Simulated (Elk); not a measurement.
## BP: equation of state with LDA

**Measured values to compare with.**

From “Equation of state of single-crystal cubic boron phosphide”, 2014, arxiv:1407.1677, for a bulk crystal of BP at 300 K: bulk modulus 179 ± 1 GPa.

The system is BP.

```xyz
2
Lattice="0.0000 2.2690 2.2690 2.2690 0.0000 2.2690 2.2690 2.2690 0.0000" Properties=species:S:1:pos:R:3 pbc="T T T"
P     3.4035    3.4035    3.4035
B     0.0000    0.0000    0.0000
```

```
Program                                   : Elk 11.2.3 (patched build)
Task                                      : equation of state
Functional                                : LDA
Potentials or basis                       : APW+lo converged
rgkmax                                    : 10
k mesh                                    : 10 × 10 × 10
Occupations                               : fermi-dirac, width 0.05 eV
Spin                                      : no spin polarisation
Local orbitals added to the species files : ["P d"]
Muffin-tin radii                          : B 1.56, P 1.9 bohr
gmaxvr                                    : 20
lmaxapw                                   : 10
lmaxo                                     : 8
nrmtscf                                   : 1.5
nxlo                                      : 2
lorbcnd                                   : yes
nempty                                    : 8
epspot                                    : 1e-06
epsengy                                   : 1e-05
maxscl                                    : 120
tforce                                    : yes
```

The equilibrium volume is 11.32 Å³/atom and the bulk modulus is 176 GPa. The pressure derivative of the bulk modulus is 3.8.

Energy against volume, from the lowest point:
```csv
volume (Å³/atom),energy (meV/atom)
10.981,5.33
11.214,0.00
11.448,0.20
11.682,5.43
11.915,15.20
12.149,29.08
12.383,46.70
```

All runs of the series together: 7.1 min on 4 threads of Intel(R) Xeon(R) 6975P-C (Granite Rapids), with other jobs on the host.

Against the measured bulk modulus of BP, 179 GPa (300 K; “Equation of state of single-crystal cubic boron phosphide”, 2014, arxiv:1407.1677), the calculated 176 GPa is off by -1.8 %. 3 values of this kind are on record (173 to 179 GPa); this one was drawn at random among those near their median, those with a stated uncertainty first. The fit is for a static lattice scaled at fixed shape and fixed fractional positions.

LDA usually gives volumes a few per cent too small.
